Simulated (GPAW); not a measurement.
The system is Pt.

```
Pt
1.0
     0.00000    1.96090    1.96090
     1.96090    0.00000    1.96090
     1.96090    1.96090    0.00000
Pt
1
Cartesian
  0.0000 0.0000 0.0000
```

* Program: GPAW 26.7.0
* Task: relaxation of cell and atoms
* Functional: LDA
* Potentials or basis: the program's PAW data sets (release 1.2.1) made for this functional
* Cutoff: 600 eV
* Basis: pw
* k mesh: 12 × 12 × 12
* Occupations: fermi-dirac, width 0.05 eV
* Spin: no spin polarisation

At the start: pressure -7.0 GPa; volume 15.08 Å³/atom.

Task: How do energy, volume and symmetry change on relaxing?

Result: Over 3 steps the energy falls by 8.3 meV/atom and the volume is 14.71 Å³/atom (-2.4 %); space group Fm-3m (No. 225, to 0.05 Å).

The path:
```tsv
step	energy change (eV)	largest force (eV/Å)	pressure (GPa)	volume (Å³)
1	0.0000	0.0000	-7.03	15.08
2	-0.0081	0.0000	1.06	14.66
3	-0.0083	0.0000	-0.04	14.71
```

Final structure:
```cif
data_structure
_symmetry_space_group_name_H-M 'P 1'
_symmetry_Int_Tables_number 1
_cell_length_a 2.7504
_cell_length_b 2.7504
_cell_length_c 2.7504
_cell_angle_alpha 60.000
_cell_angle_beta 60.000
_cell_angle_gamma 60.000
_cell_volume 14.71
loop_
_atom_site_label
_atom_site_type_symbol
_atom_site_fract_x
_atom_site_fract_y
_atom_site_fract_z
_atom_site_occupancy
Pt1 Pt 0.00000 0.00000 0.00000 1
```

Caveat: the real-space grid changes only in steps as the cell moves.

The LDA cell relaxation behind this took 28 s on one thread of Arm Neoverse V1. The host was shared with other jobs, which can slow a run.
